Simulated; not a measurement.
Set up this calculation, as the native input.

```yaml
Task: relaxation of cell and atoms
Functional: r2SCAN
Potentials_or_basis: built-in PAW
Cutoff: "500 eV (not typed: the program's choice for these potentials)"
k_mesh: 11 × 11 × 11
Occupations: fermi-dirac, width 0.05 eV
Spin: no spin polarisation
Target_pressure: 30 GPa
Target_pressure_GPa: 30
```

Crystal: Sn.

```
CELL_PARAMETERS angstrom
-1.72654 1.77555 2.33834
1.72654 -1.77555 2.33834
1.72654 1.77555 -2.33834
ATOMIC_POSITIONS crystal
Sn 0.00000 0.00000 0.00000
```

This isn't the form of Sn at room conditions, which is tetragonal (white tin).

These files were run (other wordings do the same):

input.yaml

```yaml
crystal:
  lattice:
    - [-1.726539, 1.775547, 2.338342]
    - [1.726539, -1.775547, 2.338342]
    - [1.726539, 1.775547, -2.338342]
  atoms:
    - { symbol: Sn, position: [0.0, 0.0, 0.0] }
hamiltonian:
  xc: r2scan
  pseudopotentials: { kind: paw }
kpoints:
  mp_grid: { grid: [11, 11, 11] }
scf:
  occupations: { method: fermi_dirac, width: 0.05 }
output:
  forces: true
  stress: true
  eigenvalues: true
  write_density: true
  write_potential: true
  elf: true
  volumetric_format: npy
relax:
  f_tol: 0.01
  max_steps: 40
  cell: { stress_tol: 0.05, p_target: 30.0 }
```

Potentials or basis: built-in PAW.

Command:

```console
$ dft run input.yaml --threads 2 --pin off --max-ram 5632MiB --backend cpu --events-out ev --progress --plain --runs-dir out
```

It gave:

```json
{
 "Relaxed volume": "20.33 Å³/atom",
 "Relaxed cell": "a = 3.064 Å, b = 3.064 Å, c = 3.064 Å, α = 120.02°, β = 120.02°, γ = 89.96°",
 "Space group after relaxing (to 0.05 Å)": "Fm-3m (No. 225)",
 "Energy change on relaxing (the enthalpy is what falls)": "+482.4 meV/atom",
 "Ionic steps": "12",
 "Pressure after relaxing": "30.0 GPa",
 "Band gap on the k mesh": "none (metal or under the smearing width)"
}
```

Caveat: the volume moved by over 15 %; the plane-wave basis is chosen anew once the cell has moved, so the energies of steps on either side of that aren't comparable; the PAW data sets come from PBE, with cores solved anew for the run's functional, which leaves a small shift of forces and pressure.

Wall time 70 s on 2 threads of Arm Neoverse V1, with other jobs on the host, peak memory 0.46 GiB.
